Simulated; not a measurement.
A first try at a ranking of polymorphs by energy of 3 structures of K, using the Python package of the program (0.2.0).

`k.py`:
```python
# -*- coding: utf-8 -*-
'''Polymorphs of K, after relaxing cells and atoms.'''

import warnings

import dft as az
import numpy as np

PHASES = {
    'Pm-3m': (
        [[4.31043949, 0.0, 0.0], [0.0, 4.31043949, 0.0], [0.0, 0.0, 4.31043949]],
        [
            ('K', [0.0, 0.0, 0.0]),
        ],
    ),
    'P4/mmm': (
        [[10.07960559, 0.0, 0.0], [0.0, 10.07960559, 0.0], [0.0, 0.0, 4.32459833]],
        [
            ('K', [0.0, 0.0, 0.0]),
        ],
    ),
    'Cmcm': (
        [[2.43796235, -4.04761045, 0.0], [2.43796235, 4.04761045, 0.0], [0.0, 0.0, 7.81179801]],
        [
            ('K', [0.82061302, 0.17938698, 0.25]),
            ('K', [0.17938698, 0.82061302, 0.75]),
        ],
    ),
}


def build(vectors, sites):
    crystal = az.Crystal(lattice=az.Lattice(vectors))
    for symbol, position in sites:
        crystal = crystal.atom(symbol, position)
    return crystal


def run_phase(name, crystal):
    calc = (
        crystal.calculation()
        .functional('pbesol')
        .basis(19 * az.Ha)
        .kpoints(spacing=0.16)
        .occupations('gaussian', width=0.05)
        .stress()
        .band_table()
    )
    calc = calc.relax(force_tolerance=0.03, max_steps=30, cell=True)
    return calc.run(threads=1)


def volume_per_atom(outcome):
    return abs(np.linalg.det(outcome.lattice.cell_ang)) / len(outcome.lattice.sites)


def pressure_gpa(outcome):
    return float(np.trace(outcome.report['stress_gpa']) / 3)

warnings.simplefilter('ignore', az.DeckWarning)

phases = {name: build(*cell) for name, cell in PHASES.items()}

done = {}
for name, crystal in phases.items():
    try:
        done[name] = run_phase(name, crystal)
    except az.NonConvergedError as error:
        print(name, 'did not converge:', str(error)[:120])

energy = {name: o.report['energy_sigma0_ev'] / len(o.lattice.sites) for name, o in done.items()}
lowest = min(energy.values())
rows = [(name, len(o.lattice.sites), 1000 * (energy[name] - lowest), volume_per_atom(o), pressure_gpa(o)) for name, o in done.items()]
rows.sort(key=lambda row: row[2])
print('     phase       atoms  dE (meV/atom)  V (A^3/atom)     P (GPa)')
for row in rows:
    print(f'{str(row[0]):>10}  {row[1]:10d}  {row[2]:13.1f}  {row[3]:12.3f}  {row[4]:10.2f}')
```

```console
$ python k.py
Traceback (most recent call last):
  File "k.py", line 62, in <module>
    phases = {name: build(*cell) for name, cell in PHASES.items()}
                    ~~~~~^^^^^^^
  File "k.py", line 33, in build
    crystal = az.Crystal(lattice=az.Lattice(vectors))
                                 ~~~~~~~~~~^^^^^^^^^
TypeError: Lattice.__init__() takes 1 positional argument but 2 were given
$ echo $?
1
```

Why does it end like this?

The fault: a lattice is made by Lattice.of, not by the class itself. Mended:

```diff
--- before
+++ after
@@ -32,3 +32,3 @@
 def build(vectors, sites):
-    crystal = az.Crystal(lattice=az.Lattice(vectors))
+    crystal = az.Crystal(lattice=az.Lattice.of(vectors))
     for symbol, position in sites:
```

The mended script runs so:

Output of `python k.py`:
```text
     phase       atoms  dE (meV/atom)  V (A^3/atom)     P (GPa)
      Cmcm           2            0.0        71.246       -0.01
     Pm-3m           1          109.2        75.596        0.01
    P4/mmm           1          533.5       422.013       -0.00
```

Reading the output:
- Pressure is positive in compression.
- The cells come from databases of deposited and of computed structures, and not all need be stable phases.
- The ranking holds among these structures alone, at zero temperature; the ground state may be another structure. Differences under about 40 meV an atom lie within the error of mesh and functional.
- It ran for 3 min on 1 thread of Arm Neoverse V1 (shared host), peak memory 0.78 GiB.
